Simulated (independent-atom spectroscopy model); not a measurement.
Simulated characterisation of ScBi

Density 7.716 g/cm³ (from a DFT-relaxed cell); formula mass 254 g/mol; mass fractions Sc 17.7 %, Bi 82.3 %.

**Photoelectron survey.** Peak areas are calculated for a homogeneous solid (computed cross sections, dipole angular factors, TPP-2M paths, tabulated binding energies of the elements, no chemical shifts). The TPP-2M gap parameter is set to 0, which shortens the paths if the solid is an insulator. At this photon energy non-dipole terms are ignored and TPP-2M is extrapolated. Listed are full shells bound by more than 14 eV, with kinetic energy above 150 eV and area above 1 % of the strongest (a doublet is listed only if both partners pass the cuts on binding and kinetic energy, and then whole if its stronger partner passes 1 %); Auger lines and the 2s levels of N, O and F are left out, and shallow levels are bands in real solids.

Conditions: photon energy 5414.7 eV, 54.7° between source and analyser.

Peaks as binding energy (eV) (assignment, relative intensity): 23.8 (Bi 5d5/2, 3.9), 26.9 (Bi 5d3/2, 3.0), 92.6 (Bi 5p3/2, 5.6), 119.0 (Bi 5p1/2, 3.0), 157.0 (Bi 4f7/2, 6.4), 159.3 (Bi 5s, 2.7), 162.3 (Bi 4f5/2, 5.2), 398.7 (Sc 2p3/2, 2.6), 403.6 (Sc 2p1/2, 1.4), 440.1 (Bi 4d5/2, 28.7), 464.0 (Bi 4d3/2, 21.4), 498.0 (Sc 2s, 6.4), 678.8 (Bi 4p3/2, 26.1), 805.2 (Bi 4p1/2, 13.1), 939.0 (Bi 4s, 10.2), 2580.0 (Bi 3d5/2, 100.0), 2688.0 (Bi 3d3/2, 71.9), 3177.0 (Bi 3p3/2, 57.8), 3696.0 (Bi 3p1/2, 21.9), 3999.0 (Bi 3s, 12.7), 4492.0 (Sc 1s, 25.6).

**Electron-excited X-ray lines.** Line intensities are computed for a thin foil, without absorption or detector efficiency. Only a fixed set of main lines is modelled (Kα, Kβ; from Sc Lℓ, Lη, Lα, Lβ1-4,6,15, Lγ1-3; from Gd Mα and Mβ, which are rough), and Siegbahn partners within 80 eV are merged at their weighted mean. Lines under 0.5 % are left out.

Conditions: 120 keV beam, spectrum up to 10 keV.

```csv
energy (keV),assignment,relative intensity
0.348,Sc Lℓ,6.2
0.353,Sc Lη,3.0
0.396,"Sc Lα1,2",6.8
0.400,Sc Lβ1,3.5
0.468,"Sc Lβ3,4",1.9
2.422,"Bi Mα1,2",100.0
2.525,Bi Mβ,50.9
4.089,"Sc Kα1,2",61.0
4.460,"Sc Kβ1,3",7.8
9.419,Bi Lℓ,2.8
```

**X-ray fluorescence.** Calculated with the Sherman equation for a thick sample under monochromatic light: primary fluorescence only, ideal detector. Only a fixed set of main lines is modelled (Kα, Kβ; from Sc Lℓ, Lη, Lα, Lβ1-4,6,15, Lγ1-3; from Gd Mα and Mβ, which are rough), and Siegbahn partners within 80 eV are merged at their weighted mean. Lines under 1 keV or 0.3 % are left out.

Conditions: 40 keV photons, incidence 45°, take-off 45° from the surface.

```
energy (keV)  assignment  relative intensity  depth (μm)
       2.422    Bi Mα1,2                 2.5         1.1
       2.525       Bi Mβ                 1.5         1.2
       4.089    Sc Kα1,2                0.39        0.88
       9.419       Bi Lℓ                 4.3         5.6
      10.731      Bi Lα2                11.1         7.6
      10.839      Bi Lα1               100.0         7.8
      11.712       Bi Lη                 2.1         9.2
      12.480      Bi Lβ6                 2.0          11
      12.691      Bi Lβ4                13.5          11
      12.976   Bi Lβ2,15                32.1          12
      13.024      Bi Lβ1                95.5          12
      13.211      Bi Lβ3                15.7          12
      15.248      Bi Lγ1                14.2         8.4
      15.582      Bi Lγ2                 2.8         8.8
      15.709      Bi Lγ3                 3.3         9.0
```

The depth is the 1/e sampling depth of each line in this geometry.

**Electron mean free paths.** Calculated: TPP-2M for λ, Dirac partial waves of free atoms for elastic scattering, and the effective attenuation length L = λ(1 − 0.738 ω), ω being the single-scattering albedo. The TPP-2M gap parameter is set to 0, which shortens the paths if the solid is an insulator. Both formulas are extrapolated above 2 keV.

TPP-2M valence count per formula unit: 8; free-electron plasmon energy 14.2 eV.

```
energy (eV)  inelastic λ (nm)  elastic (nm)  transport (nm)  albedo  attenuation length (nm)
        100             0.577         0.320           0.909   0.389                    0.412
        300             0.996         0.511            2.46   0.288                    0.784
       1000              2.31          1.03            5.76   0.286                     1.82
       1800              3.64          1.42            10.6   0.256                     2.95
       5000              8.32          2.58            37.8   0.180                     7.21
       5470              8.96          2.73            42.9   0.173                     7.82
       8000              12.3          3.47            73.0   0.144                     11.0
      10000              14.9          3.99            99.8   0.130                     13.4
```
